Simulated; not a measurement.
**Two-dimensional strain map in GaAs**

Computed with an electronic-structure code, DFT PBEsol, scalar-relativistic, plane waves, PAW. Cutoff 420 eV, Γ-centred 12×12×6 k-points, Gaussian smearing of 0.05 eV. No spin polarisation. Energies are free energies at this smearing, counted from the undisturbed cell; pressure is positive in compression.

Reference structure (relaxed at this level; this wurtzite form isn't the usual structure):

```xyz
4
Lattice="3.9891 0.0000 0.0000 -1.9945 3.4546 0.0000 0.0000 0.0000 6.5763" Properties=species:S:1:pos:R:3 pbc="T T T"
Ga    0.0000    2.3031    6.5763
Ga    1.9945    1.1515    3.2881
As    0.0000    2.3031    2.4596
As    1.9945    1.1515    5.7478
```

The cell is strained by p along both x and y and by q along z, fractional coordinates fixed. Points are written (p, q).

Energy above the undisturbed cell in meV/atom (a dash: not computed):

```csv
p \ q,-0.030,-0.015,0.000,0.030
-0.030,43.5,31.7,26.4,32.2
0.000,12.2,–,0.0,10.3
0.030,30.9,–,22.3,35.9
```

Pressure in GPa:

```
 p \ q  -0.030  -0.015  0.000  0.030
-0.030     7.7     6.2    4.9    2.7
 0.000     2.4       –    0.0   -1.8
 0.030    -1.4       –   -3.5   -5.0
```

Gap on the k-mesh in eV:

| p \ q | -0.030 | -0.015 | 0.000 | 0.030 |
| --- | --- | --- | --- | --- |
| -0.030 | 0.85 | 0.94 | 0.76 | 0.41 |
| 0.000 | 0.46 | – | 0.43 | 0.16 |
| 0.030 | 0.12 | – | 0.03 | 0.00 |

Where the gap reads zero the k-mesh, chosen for the insulator, is on the coarse side.

Cost: 10 runs of about 3.1 core-minutes in all, on Intel Xeon Processor @ 2.70GHz (shared hosts).